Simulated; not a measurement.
YP: strain energy, fitted

YP, Fm-3m, a = 5.603 Å. The structure is a COD entry; whether it is the stable form wasn't checked. The program: PBEsol, PAW, 420 eV, Γ-centred 10×10×8 mesh on 4 atoms, Gaussian smearing 0.10 eV; no spin polarisation. Series: biaxial strain in the a-b plane, c and atoms relaxed; x is the strain in per cent. The axes a, b, c are those of the computed cell (3.962, 3.962, 5.603 Å), along [1 1 0], [-1 1 0], [0 0 1] of the cell named above. y is the free energy over the unstrained cell, V0 = 21.991 Å³/atom.

| x (%) | y (meV/atom) |
| --- | --- |
| -6.0 | ? |
| -4.0 | 61.25 |
| -2.0 | 14.39 |
| 0.0 | 0.00 |
| 2.0 | 12.13 |
| 4.0 | 45.63 |
| 6.0 | 96.07 |

**Question.** Fit y = c2 x² + c3 x³ to the other rows, turn c2 into a modulus, and predict the missing energy.

**Answer.** Least squares on the rows shown. y = 3.3555 x² − 0.11567 x³. In eV per unit strain² c2 is 33.55; M is the biaxial modulus (E = M V0 ε²): 33.55 × 160.2 / (21.991) = 244 GPa. At x = -6.0 the fit asked for gives 145.78 meV/atom. The run gave 147.48 meV/atom, so the fit is 1.70 meV/atom too low, 1.2 % of the span of the series, against an rms of 0.36 meV/atom on the fitted rows. The row lies outside the fitted range. With a term in x⁴ added, a fit to the same known rows predicts 148.85 meV/atom, which misses by about as much or more on the other side: the known rows don't fix the higher terms.

Wall time of the runs with 4 atoms in the input, where recorded: PBEsol single point, 11 s; PBEsol cell relaxation (6 runs), 59 to 91 s each. They ran on one thread (processor not recorded). Launch command: `dft run input.yaml --threads 1 --pin off --max-ram 1331MiB --backend cpu --events-out ev --progress --plain --runs-dir out`. The times give a sense of scale, and aren't a controlled comparison. The program was a development build.
